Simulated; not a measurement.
# What is wrong with this input? (Ga2AsP)

Someone meant to compute Ga2AsP with r2SCAN, plane waves and PAW and wrote this input.

```yaml
crystal:
  lattice:
    - [1.965109438, 1.134556463, 6.4172648725]
    - [-1.965109438, 1.134556463, 6.4172648725]
    - [0.0, -2.2691129261, 6.4172648725]
  atoms:
    - { symbol: Ga, position: [0.9975557, 0.9975557, 0.9975557] }
    - { symbol: Ga, position: [0.50249104, 0.50249104, 0.50249104] }
    - { symbol: P, position: [0.62501978, 0.62501978, 0.62501978] }
    - { symbol: As, position: [0.12493347, 0.12493347, 0.12493347], spin: 2.0 }
basis:
  ecutwfc: 500
kpoints:
  mp_grid: { grid: [12, 12, 12] }
hamiltonian:
  xc: r2scan
scf:
  occupations: { method: gaussian, width: 0.02 }
output:
  forces: true
  stress: true
  eigenvalues: true
  populations: true
magnetization:
  spin_polarized: false
```

Command:

```bash
dft run input.yaml --threads 1 --pin off --max-ram 2560MiB --backend cpu --events-out ev --progress --plain --runs-dir out
```

The program printed:

```text
Error: inconsistent input (magnetization.spin_polarized): false but per-atom `spin:`, `per_species`, `initial_magnetization`, `magnetic_field`, or `spin_locking` is set
```

**Question.** Why did this happen?

**Answer.** The fault is starting moments without spin polarisation. Moments need two spin channels. The cure is the moments removed, as this run is meant to be without spin (a magnetic crystal would need spin polarisation switched on instead).

Fix:

```diff
 crystal:
   atoms:
-    - { symbol: As, position: [0.12493347, 0.12493347, 0.12493347], spin: 2.0 }
+    - { symbol: As, position: [0.12493347, 0.12493347, 0.12493347] }
-magnetization:
-  spin_polarized: false
```

With the mended input the run converges and gives a pressure of 0.02 GPa, a largest force of 0.017 eV/Å.

The mended run took 2.2 min on 1 thread of AMD EPYC 7R43 64-Core Processor (Zen 3), on a shared host, peak memory 0.89 GiB.